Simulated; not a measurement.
Runs of the program on NbAs2. The structure is monoclinic, space group C2/m (No. 12). The conventional cell has a = 9.368 Å, b = 3.396 Å, c = 7.799 Å, α = 90.00°, β = 119.42°, γ = 90.00°. Around Nb (site symmetry m) lie 8 As at 2.66 to 2.74 Å and 1 Nb at 3.04 Å. As (site symmetry m) has 1 As at 2.44 Å and 3 Nb at 2.66 to 2.67 Å as nearest neighbours. As (site symmetry m) is surrounded by 5 Nb at 2.70 to 2.74 Å and 3 As at 2.98 to 3.07 Å.

```csv
task,level,U,cell,k mesh,cutoff (eV),hubbard projectors,double counting,points for each segment of the path,gap on the mesh (eV),pressure (GPa),largest force (eV/Å)
projected density of states,PBEsol+U,Nb d U = 3 eV,as given,9 × 9 × 4,420,ortho-atomic (the default),fll (the default),-,none,-1.6,0.17
projected density of states,LDA,-,as given,9 × 9 × 4,420,-,-,-,none,(b),(d)
density of states,PBEsol,-,as given,8 × 8 × 4,420,-,-,-,none,-2.4,0.20
relaxation of cell and atoms,PBEsol,-,relaxed,9 × 9 × 4,420,-,-,-,none,0.0,-
projected density of states,PBEsol+U,Nb d U = 1 eV,as given,9 × 9 × 4,420,ortho-atomic (the default),fll (the default),-,none,-2.1,0.18
projected density of states,PBEsol+U,Nb d U = 2 eV,as given,9 × 9 × 4,420,ortho-atomic (the default),fll (the default),-,none,-1.8,0.17
single point,PBE0,-,as given,6 × 6 × 4,420,-,-,-,0.45,-,0.18
projected density of states,PBEsol,-,as given,9 × 9 × 4,420,-,-,-,none,-2.4,0.19
projected density of states,r2SCAN,-,as given,9 × 9 × 4,500,-,-,-,none,(c),0.17
projected density of states,PBEsol+U,Nb d U = 8 eV,as given,9 × 9 × 4,420,ortho-atomic (the default),fll (the default),-,none,0.9,(a)
projected density of states,PBEsol+U,Nb d U = 6 eV,as given,9 × 9 × 4,420,ortho-atomic (the default),fll (the default),-,none,-0.4,0.20
band structure,HSE06,-,as given,6 × 6 × 4,420,-,-,4,none,-,0.16
```

Alike in all rows: potentials or basis built-in PAW; no spin polarisation; smearing fermi-dirac 0.05 eV.

Fill in the values left out.

(a) 0.34; (b) -5.0; (c) 1.3; (d) 0.23.

Caveats: the PAW data sets come from PBE, with cores solved anew for the run's functional, which leaves a small shift of forces and pressure; the density of states is complete only up to the lowest level of the last band computed (some runs); U without spin polarisation on a metal has little footing (some runs); the U is typed as a test and isn't derived for this compound (some runs); the plane-wave basis is chosen anew once the cell has moved, so the energies of steps on either side of that aren't comparable (some runs).

A k mesh can miss the band edges, and the runs leave out spin-orbit coupling on As, Nb.

A gap of «none» marks a metal or a gap under the smearing width.

Not every run made on this cell is shown here.

Run times: 12 timed runs behind this (inputs of 6 atoms) took 18 s to 3.5 min of wall time each (median 31 s), on 1 to 2 threads of various AMD EPYC, Arm Neoverse and Intel Xeon processors, plus one NVIDIA H100 GPU for 2 of the runs. For example: PBE0 single point, 73 s on one NVIDIA H100 GPU, with 2 threads; PBEsol cell relaxation, 1.8 min on one thread; HSE06 band structure, 3.5 min on one NVIDIA H100 GPU, with 2 threads. The times give a sense of scale, and aren't a controlled comparison. The hosts were shared with other jobs. The program was a development build.
